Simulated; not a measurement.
TlBiSe2:

```
CELL_PARAMETERS angstrom
2.14116 1.23620 7.58498
-2.14116 1.23620 7.58498
0.00000 -2.47240 7.58498
ATOMIC_POSITIONS crystal
Bi 0.00000 0.00000 0.00000
Tl 0.50000 0.50000 0.50000
Se 0.26120 0.26120 0.26120
Se 0.73880 0.73880 0.73880
```

The cell comes from a database or a generator and needn't be the stable form of this composition.

```yaml
Program: an electronic-structure code
Task: relaxation of cell and atoms
Functional: BLYP
Potentials_or_basis: built-in PAW
Cutoff: "420 eV (not typed: the program's choice for these potentials)"
k_mesh: 7 × 7 × 7
Occupations: fermi-dirac, width 0.05 eV
Spin: no spin polarisation
```

At the start: volume 30.12 Å³/atom.

Task: How do energy, volume and symmetry change on relaxing?

Result: It ends after 7 steps and the volume is 33.30 Å³/atom (+10.6 %); space group R-3m (No. 166, to 0.05 Å).

The path:
| step | energy change (eV) | largest force (eV/Å) | volume (Å³) |
| --- | --- | --- | --- |
| 1 | 0.0000 | 0.2297 | 120.46 |
| 2 | -0.0862 | 0.5005 | 135.56 |
| 3 | -0.1402 | 0.0129 | 134.01 |
| 4 | -0.1437 | 0.0041 | 132.96 |
| 5 | -0.1440 | 0.0031 | 133.02 |
| 6 | -0.1440 | 0.0001 | 133.19 |
| 7 | -0.1459 | 0.0001 | 133.19 |

Final structure:
```xyz
4
Lattice="2.2140 1.2782 7.8443 -2.2140 1.2782 7.8443 0.0000 -2.5565 7.8443" Properties=species:S:1:pos:R:3 pbc="T T T"
Bi    0.0000    0.0000    0.0000
Tl    0.0000    0.0000   11.7664
Se    0.0000    0.0000    6.1800
Se    0.0000    0.0000   17.3528
```

Caveat: the plane-wave basis is chosen anew once the cell has moved, so the energies of steps on either side of that aren't comparable; the PAW data sets come from PBE, with cores solved anew for the run's functional, which leaves a small shift of forces and pressure.

Cost: the BLYP cell relaxation behind this (4 atoms in its input) took 39 s of wall time on 2 threads of Intel Xeon at 2.7 GHz, with a peak memory of 0.56 GiB. Command: `dft run input.yaml --threads 2 --pin off --max-ram 5632MiB --backend cpu --events-out ev --progress --plain --runs-dir out`. The host was shared, so the time is rough. The program was a development build.
